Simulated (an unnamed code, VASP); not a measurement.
One calculation of MgTe, two programs

The input INCAR:

```
SYSTEM = MgTe
ALGO     = Normal         ! electronic algorithm
EDIFF    = 1E-7           ! SCF threshold, eV
ENCUT    = 520            ! plane-wave cutoff, eV
GGA      = PE             ! functional
ISIF     = 2              ! what is computed and relaxed
ISMEAR   = -1             ! smearing method
LASPH    = .True.         ! aspherical terms in the spheres
LCHARG   = .False.        ! write CHGCAR
LREAL    = .False.        ! projectors in reciprocal space
LWAVE    = .False.        ! write WAVECAR
NBANDS   = 11             ! bands
NELM     = 80             ! most SCF steps
PREC     = Accurate       ! precision mode
SIGMA    = 0.05           ! smearing width, eV
```

KPOINTS

```
k-points
0
Gamma
  8 8 8
  0 0 0
```

File POSCAR:

```
MgTe
1.0
    0.0000000000      2.9117170671      2.9117170671
    2.9117170671      0.0000000000      2.9117170671
    2.9117170671      2.9117170671      0.0000000000
Te Mg
1 1
Direct
    0.5000000000      0.5000000000      0.5000000000
    0.0000000000      0.0000000000      0.0000000000
```

The input input.yaml:

```yaml
crystal:
  lattice:
    - [0.0, 2.9117170671, 2.9117170671]
    - [2.9117170671, 0.0, 2.9117170671]
    - [2.9117170671, 2.9117170671, 0.0]
  atoms:
    - { symbol: Te, position: [0.5, 0.5, 0.5] }
    - { symbol: Mg, position: [0.0, 0.0, 0.0] }
hamiltonian:
  xc: pbe
  pseudopotentials: { kind: paw }
kpoints:
  mp_grid: { grid: [8, 8, 8] }
scf:
  occupations: { method: fermi_dirac, width: 0.05 }
output:
  forces: true
  stress: true
  eigenvalues: true
```

Change from the starting cell: volume scaled by 0.94.

Alike in both runs: task single point; functional PBE; k mesh 8 × 8 × 8; occupations fermi-dirac, width 0.05 eV; no spin polarisation.

```csv
,VASP,unnamed code
version,VASP 6.6.1,unnamed code
potentials or method,"VASP PAW PBE potentials, release 64 (Te, Mg)",unnamed-code PAW
plane-wave cutoff (eV),520,420
valence electrons in the cell,8,26
```

VASP gave:

* gap on the k mesh at the Fermi level (eV): 0.47
* least direct gap on the mesh (eV): 2.46
* pressure (GPa): 4.2

Problem. Which values does the unnamed code return?

Solution. gap on the k mesh at the Fermi level (eV): 0.49; least direct gap on the mesh (eV): 2.47; pressure (GPa): 4.2.

The two sets of potentials don't hold the same shells in valence.

Caveats: spin-orbit coupling is left out, which moves the levels of the heavy elements. A k mesh can miss the band edges.

How long it took:

|  | VASP | unnamed code |
| --- | --- | --- |
| wall time | not given | 0.97 s |
| run on | 1 core | 2 threads |
| processor | AMD EPYC 9R45 (Zen 5) | AMD EPYC 7R43 (Zen 3) |
| launch command | `mpirun -np 1 vasp_std > vasp.out` | `dft run input.yaml --threads 2 --pin off --max-ram 5120MiB --backend cpu --events-out ev --progress --plain --runs-dir out` |

Each run was timed once on a shared host, so it is rough. A time includes anything else that the run computed. The unnamed code was a development build. These times show the scale of the cost.
